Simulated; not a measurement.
SnSeS: energy above lowest point as volume scale varies

Results calculated with an electronic-structure code, not measured. Free energy against uniform scaling of the volume at fixed shape and fractions; periodic cell, basis, potentials, k mesh and filling as listed.

The cell before it is scaled or strained (space group P3m1, No. 156):
```
SnSeS
1.0
      3.7602     0.0000     0.0000
     -1.8801     3.2564     0.0000
      0.0000     0.0000     6.3640
Sn Se S
1 1 1
Direct
  0.33333 0.66667 0.00765
  0.00000 0.00000 0.75771
  0.66667 0.33333 0.23464
```

Settings of every row: functional PBEsol; dispersion none; potentials all-electron LAPW; k mesh 6x6x4; k shift 0x0x0; occupations fixed; smearing width 0 eV; spin none.

Limits: a layered crystal: even scaling strains the bonds within the layers, so this curve is stiffer than the crystal under pressure; the cell comes from a prototype or a list of computed structures and needn't be the stable phase.

| row | volume scale | V (Å³/atom) | energy above lowest point (meV/atom) |
| --- | --- | --- | --- |
| 1 | 0.92 | 23.897 | 30.8 |
| 2 | 0.96 | 24.936 | 4.7 |
| 3 | 1 | 25.975 | 0 |
| 4 | 1.04 | 27.014 | ? |
| 5 | 1.08 | 28.053 | 38 |

Question: what energy above lowest point should row 4 give?

Worked fit of energy above lowest point. Take u = (V_r/V)^(2/3) − 1 with V_r = 25.456 Å³ an atom, which is twice the finite (Eulerian) strain; such expansions in the strain, on which the Birch-Murnaghan equation of state is built, carry the rest volume and the bulk modulus. The shown rows have u = 0.04303, 0.01385, -0.01337, -0.06271. Least squares give energy above lowest point = 0.01 + 176.9 × u + 12488 × u² meV/atom; a straight line predicts inner rows, each left out in turn, worse (root mean square 22 against 0.31 meV/atom). The rows lie off it by 0.1, -0.2, 0.1, 0.0. Its lowest point lies at u = -0.0071, or V = 25.73 Å³ an atom, and the curvature there gives the bulk modulus at fixed shape and fractions, B = (4/9)(1 + u)² E″(u)/V = 68.1 GPa. Letting shape and atoms relax would as a rule lower it, by much in layered, chain or molecular crystals. The withheld row has u = -0.03883, so the fit gives 0.01 + 176.9 × (-0.03883) + 12488 × (-0.03883)² = 12.0 meV/atom.

The calculation gave 12.3 meV/atom. The fit lies 0.3 meV/atom (2.4 % of the value, 0.79 % of the column's range) below it; its largest miss of a shown row is 0.2 meV/atom.

Timing: 5 timed runs behind this (inputs of 3 atoms) took 15 to 17 s of wall time each (median 16 s), on one thread of Intel Xeon 6975P-C (Granite Rapids). The hosts were shared, and the program was a development build.
